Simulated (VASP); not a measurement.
Crystal: Sn4Pd.

```
Sn Pd
1.0
     3.21188   -5.73692    0.00000
     3.21188    5.73692    0.00000
     0.00000    0.00000    6.38553
Sn Pd
8 2
Direct
  0.95759 0.70502 0.83011
  0.04241 0.29498 0.83011
  0.70502 0.95759 0.16989
  0.29498 0.04241 0.16989
  0.54241 0.79498 0.66989
  0.45759 0.20502 0.66989
  0.79498 0.54241 0.33011
  0.20502 0.45759 0.33011
  0.50000 0.50000 0.00000
  0.00000 0.00000 0.50000
```

Base run:

| Quantity | Value |
| --- | --- |
| Program | VASP 6.6.1 |
| Functional | PBE |
| Potentials or basis | VASP PAW PBE potentials, release 64 (Sn_d, Pd) |
| Cutoff | 520 eV |
| k mesh | 8 × 8 × 6 |
| Occupations | methfessel-paxton, width 0.1 eV |
| Spin | no spin polarisation |

Its results: pressure 3.9 GPa; largest force 0.120 eV/Å.

Question: After a change of settings the same cell gave: pressure 1.9 GPa; largest force 0.080 eV/Å. Which change was it?
A. functional from PBE to r2SCAN
B. spin from no spin polarisation to spin-orbit coupling, no magnetisation; further incar settings from ALGO = Normal; EDIFF = 1e-06; NBANDS = 77 to ALGO = Normal; EDIFF = 1e-06; NBANDS = 152
C. functional from PBE to LDA; potentials or basis from VASP PAW PBE potentials, release 64 (Sn_d, Pd) to VASP PAW LDA potentials, release 64 (Sn_d, Pd)

Answer: A.

Caveats: the PAW data sets were made with another functional, which shifts forces and pressure a little (some runs).

Wall-clock times with 10 atoms in the input: PBE band structure, 14 min; LDA band structure, 15 min; r2SCAN band structure, 50 min; PBE band structure with spin-orbit coupling, 63 min. They ran on 4 MPI ranks of AMD EPYC 9R45 (Zen 5). Launch command of the longest: `mpirun -np 4 vasp_ncl > vasp.out`. Each time covers all that its run computed. The hosts were shared with other jobs.
